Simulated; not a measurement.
## Ti3Si: the effect of functional

Ti3Si:

```
Ti Si
1.0
     0.00000    3.14436    3.14436
     3.14436    0.00000    3.14436
     3.14436    3.14436    0.00000
Ti Si
3 1
Direct
  0.00000 0.00000 0.00000
  0.25000 0.25000 0.25000
  0.75000 0.75000 0.75000
  0.50000 0.50000 0.50000
```

The cell comes from a database or a generator and needn't be the stable form of this composition.

Alike in all runs:

| Quantity | Value |
| --- | --- |
| Program | unnamed code |
| Task | band structure |
| Potentials or basis | all-electron LAPW, scalar-relativistic |
| Cutoff | 230 eV (chosen from the basis error) |
| Basis error allowed | 0.002 eV/atom |
| k mesh | 7 × 7 × 7 |
| Occupations | fermi-dirac, width 0.05 eV |
| Spin | no spin polarisation |

| functional | pressure (GPa) |
| --- | --- |
| PBEsol | -5.0 |
| LDA | -9.1 |
| r2SCAN | ? |

Q: What does the run with functional r2SCAN give?

A: Pressure -2.0 GPa.

Run times: 3 timed runs behind this (inputs of 4 atoms) needed 9.2 to 13 s of wall time each, on 2 threads of Intel Xeon Platinum 8375C (Ice Lake). The hosts were shared, so the times are rough. The program was a development build.
